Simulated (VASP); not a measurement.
# AlPt (P2_13) in VASP: settings compared, part 2 of 2

VASP 6.6.1. Earlier steps stand in the parts before.

### 3 Single point, PBEsol+U

INCAR reads:

```
SYSTEM = AlPt
PREC = Accurate
ENCUT = 520
EDIFF = 1E-6
ISMEAR = -1
SIGMA = 0.05
LREAL = .False.
LASPH = .True.
NELM = 60
ALGO = Fast
ISIF = 2
LWAVE = .False.
LCHARG = .False.
LMAXMIX = 4
LDAU = .True.
LDAUTYPE = 2
LDAUL = 2 -1
LDAUU = 2 0
LDAUJ = 0 0
LDAUPRINT = 1
GGA = PS
NBANDS = 36
```

KPOINTS reads:

```
Automatic mesh
0
Gamma
  5 5 5
  0 0 0
```

POSCAR reads:

```
AlPt
1.0
    4.8789320700      0.0000000000      0.0000000000
    0.0000000000      4.8789320700      0.0000000000
    0.0000000000      0.0000000000      4.8789320700
Pt Al
4 4
Direct
    0.8449369400      0.6550630600      0.3449369400
    0.6550630600      0.3449369400      0.8449369400
    0.3449369400      0.8449369400      0.6550630600
    0.1550630600      0.1550630600      0.1550630600
    0.1559679000      0.3440321000      0.6559679000
    0.3440321000      0.6559679000      0.1559679000
    0.6559679000      0.1559679000      0.3440321000
    0.8440321000      0.8440321000      0.8440321000
```

Potentials or basis: VASP PAW PBE potentials, release 64 (Pt, Al).

The run is started by

```sh
$ cat potpaw_PBE.64/Pt/POTCAR potpaw_PBE.64/Al/POTCAR > POTCAR
$ mpirun -np 1 vasp_std > vasp.out
```

OUTCAR:

```text
SYSTEM = AlPt
   PREC = Accurate
   ENCUT = 520
   EDIFF = 1E-6
   ISMEAR = -1
   LREAL = .False.
   LASPH = .True.
   NELM = 60
   ISIF = 2
   GGA = PS

 ion  position               nearest neighbor table
   1  0.845  0.655  0.345-   6 2.60   7 2.60   8 2.60   7 2.61   8 2.61   6 2.61   5 2.63   2 3.02
                             2 3.02   3 3.02   4 3.02   3 3.02   4 3.02
   2  0.655  0.345  0.845-   5 2.60   7 2.60   8 2.60   5 2.61   7 2.61   8 2.61   6 2.63   1 3.02
                             1 3.02   3 3.02   3 3.02   4 3.02   4 3.02
   3  0.345  0.845  0.655-   5 2.60   6 2.60   8 2.60   6 2.61   5 2.61   8 2.61   7 2.63   1 3.02
                             4 3.02   2 3.02   2 3.02   1 3.02   4 3.02
   4  0.155  0.155  0.155-   5 2.60   6 2.60   7 2.60   7 2.61   6 2.61   5 2.61   8 2.63   2 3.02
                             3 3.02   1 3.02   3 3.02   1 3.02   2 3.02
   5  0.156  0.344  0.656-   2 2.60   3 2.60   4 2.60   3 2.61   4 2.61   2 2.61   1 2.63   8 3.02
                             6 3.02   6 3.02   8 3.02   7 3.02   7 3.02
   6  0.344  0.656  0.156-   1 2.60   3 2.60   4 2.60   1 2.61   3 2.61   4 2.61   2 2.63   8 3.02
                             5 3.02   5 3.02   7 3.02   7 3.02   8 3.02
   7  0.656  0.156  0.344-   1 2.60   2 2.60   4 2.60   2 2.61   1 2.61   4 2.61   3 2.63   8 3.02
[... 336 lines left out ...]
      4       3.1990      2.00000
      5       4.6578      2.00000
      6       4.6578      2.00000
[... 418 lines left out ...]
     35      17.4197      0.00000
     36      17.6811      0.00000

------------------------ aborting loop because EDIFF is reached ----------------------------------------

  FORCE on cell =-STRESS in cart. coord.  units (eV):
  Direction    XX          YY          ZZ          XY          YZ          ZX
  --------------------------------------------------------------------------------------
  -------------------------------------------------------------------------------------
  Total       -3.0587880     -3.0587880     -3.0587880      0.0000000      0.0000000      0.0000000
  in kB      -42.1973949    -42.1973949    -42.1973949      0.0000000      0.0000000      0.0000000
  external PRESSURE =     -42.1973949 kB  Pullay stress =       0.0000000 kB

 VOLUME and BASIS-vectors are now :
 -----------------------------------------------------------------------------
  energy-cutoff  :      520.00
  volume of cell :      116.14
      direct lattice vectors                 reciprocal lattice vectors
     4.878932070  0.000000000  0.000000000     0.204962886  0.000000000  0.000000000
     0.000000000  4.878932070  0.000000000     0.000000000  0.204962886  0.000000000
     0.000000000  0.000000000  4.878932070     0.000000000  0.000000000  0.204962886

 POSITION                                       TOTAL-FORCE (eV/Angst)
 -----------------------------------------------------------------------------------
      4.12239      3.19601      1.68292         0.034023     -0.034023      0.034023
      3.19601      1.68292      4.12239        -0.034023      0.034023      0.034023
      1.68292      4.12239      3.19601         0.034023      0.034023     -0.034023
      0.75654      0.75654      0.75654        -0.034023     -0.034023     -0.034023
      0.76096      1.67851      3.20042         0.016223     -0.016223      0.016223
      1.67851      3.20042      0.76096        -0.016223      0.016223      0.016223
      3.20042      0.76096      1.67851         0.016223      0.016223     -0.016223
      4.11798      4.11798      4.11798        -0.016223     -0.016223     -0.016223
 -----------------------------------------------------------------------------------
    total drift:                                0.000000      0.000000      0.000000

  FREE ENERGIE OF THE ION-ELECTRON SYSTEM (eV)
  ---------------------------------------------------
  free  energy   TOTEN  =       -47.0745193471 eV

  energy  without entropy=      -47.0600850984  energy(sigma->0) =      -47.06730222
```

OSZICAR:

```text
N       E                     dE             d eps       ncg     rms          rms(c)
DAV:   1     0.241099940791E+03    0.24110E+03   -0.23930E+04   792   0.132E+03
DAV:   2    -0.384058210968E+02   -0.27951E+03   -0.26364E+03   860   0.256E+02
DAV:   3    -0.491939736138E+02   -0.10788E+02   -0.10602E+02   964   0.454E+01
DAV:   4    -0.493101179244E+02   -0.11614E+00   -0.11600E+00   944   0.508E+00
DAV:   5    -0.493112567755E+02   -0.11389E-02   -0.11388E-02   944   0.554E-01    0.231E+01
RMM:   6    -0.473200228053E+02    0.19912E+01   -0.71889E+00   793   0.126E+01    0.754E+00
RMM:   7    -0.471371549256E+02    0.18287E+00   -0.39694E-01   808   0.273E+00    0.398E+00
RMM:   8    -0.470735467767E+02    0.63608E-01   -0.11482E-01   823   0.140E+00    0.428E-01
RMM:   9    -0.470744418347E+02   -0.89506E-03   -0.14022E-02   890   0.488E-01    0.268E-01
RMM:  10    -0.470744852839E+02   -0.43449E-04   -0.20341E-03   902   0.206E-01    0.333E-02
RMM:  11    -0.470745123510E+02   -0.27067E-04   -0.46791E-04   913   0.958E-02    0.281E-02
RMM:  12    -0.470745188898E+02   -0.65388E-05   -0.10448E-04   907   0.466E-02    0.996E-03
RMM:  13    -0.470745193502E+02   -0.46046E-06   -0.35826E-05   897   0.277E-02    0.944E-03
RMM:  14    -0.470745193471E+02    0.31282E-08   -0.85573E-06   825   0.137E-02
   1 F= -.47074519E+02 E0= -.47067302E+02  d E =-.144342E-01
```

stdout:

```text
POSCAR found type information on POSCAR PtAl
 POSCAR found :  2 types and       8 ions
 scaLAPACK will be used
 -----------------------------------------------------------------------------
|                                                                             |
|                                                                             |
|     You enforced a specific xc type in the INCAR file but a different       |
|     I HOPE YOU KNOW WHAT YOU ARE DOING!                                     |
|                                                                             |
 -----------------------------------------------------------------------------

 LDA part: xc-table for (Slater+PW92), standard interpolation
 POSCAR, INCAR and KPOINTS ok, starting setup
 FFT: planning ... GRIDC
 FFT: planning ... GRID_SOFT
 FFT: planning ... GRID
 WAVECAR not read
 entering main loop
```

It took 54 s on 1 thread of AMD EPYC 7R43 (Zen 3), shared host; peak memory 0.18 GiB.

What came out:

* Free energy: -47.0745 eV
* Pressure: -4.2 GPa
* Largest force: 0.059 eV/Å
* Band gap on the k mesh: none (metal or under the smearing width)

Forces on the atoms (eV/Å):
```
Pt   0.034 -0.034  0.034
Pt  -0.034  0.034  0.034
Pt   0.034  0.034 -0.034
Pt  -0.034 -0.034 -0.034
Al   0.016 -0.016  0.016
Al  -0.016  0.016  0.016
Al   0.016  0.016 -0.016
Al  -0.016 -0.016 -0.016
```

Levels at points of the mesh, in eV from the Fermi level:
```tsv
k point	band 24	band 25	band 26	band 27	band 28	band 29
(0.00, 0.00, 0.00)	-1.86	-0.33	-0.33	-0.33	4.19	4.19
```

Eigenvalues of the final occupation matrices:
| site | spin | trace | eigenvalues |
| --- | --- | --- | --- |
| site 1 d | 1 | 4.21 | 0.83 0.83 0.84 0.85 0.85 |
| site 1 d | 2 | 4.21 | 0.83 0.83 0.84 0.85 0.85 |
| site 2 d | 1 | 4.21 | 0.83 0.83 0.84 0.85 0.85 |
| site 2 d | 2 | 4.21 | 0.83 0.83 0.84 0.85 0.85 |
| site 3 d | 1 | 4.21 | 0.83 0.83 0.84 0.85 0.85 |
| site 3 d | 2 | 4.21 | 0.83 0.83 0.84 0.85 0.85 |
| site 4 d | 1 | 4.21 | 0.83 0.83 0.84 0.85 0.85 |
| site 4 d | 2 | 4.21 | 0.83 0.83 0.84 0.85 0.85 |

Caveat: the PAW data sets were made with another functional, which shifts forces and pressure a little; U without spin polarisation on a metal has little footing; the U is typed as a test and isn't derived for this compound.
